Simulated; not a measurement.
The system is NaCrO2.

```
Cr Na O
1.0
     1.49540    0.86337    5.25411
    -1.49540    0.86337    5.25411
     0.00000   -1.72674    5.25411
Cr Na O
1 1 2
Cartesian
  0.0000 0.0000 0.0000
  0.0000 0.0000 7.8812
  0.0000 0.0000 11.5507
  0.0000 0.0000 4.2116
```

The cell is a database's computed one.

Base run:

| Quantity | Value |
| --- | --- |
| Program | unnamed code |
| Functional | LDA |
| Potentials or basis | all-electron LAPW, scalar-relativistic |
| Cutoff | 366 eV (chosen from the basis error) |
| Basis error allowed | 0.002 eV/atom |
| k mesh | 10 × 10 × 10 |
| Occupations | fermi-dirac, width 0.05 eV |
| Spin | collinear spin, ferromagnetic start |
| Starting moments | [3.0, 0.0, 0.0, 0.0] μB |

Its results: band gap on the k mesh 0.87 eV, indirect (least direct gap 1.05 eV); pressure -8.3 GPa; net moment 3.00 μB per cell; site moments Cr +2.67; Na +0.00; O +0.03 μB; largest force 0.536 eV/Å.

The run is repeated on the same cell with these changes: functional from LDA to PBEsol. What comes out?

Band gap on the k mesh 1.19 eV, indirect (least direct gap 1.40 eV); pressure -1.9 GPa; net moment 3.00 μB per cell; site moments Cr +2.68; Na +0.00; O +0.02 μB; largest force 0.334 eV/Å.

PBEsol binds less tightly than LDA, so the same cell stands under more pressure.

Caveats: a cell with one magnetic atom can't hold antiferromagnetic order, which such compounds often take.

A k mesh can miss the band edges.

Wall-clock times with 4 atoms in the input: PBEsol band structure, 19 s; LDA band structure, 20 s. They ran on 4 threads of Intel Xeon 6975P-C (Granite Rapids). Launch command: `dft run input.yaml --threads 4 --pin off --max-ram 12288MiB --backend cpu --events-out ev --progress --plain --runs-dir out`. Each time covers all that its run computed. The hosts were shared with other jobs. The program was a development build.
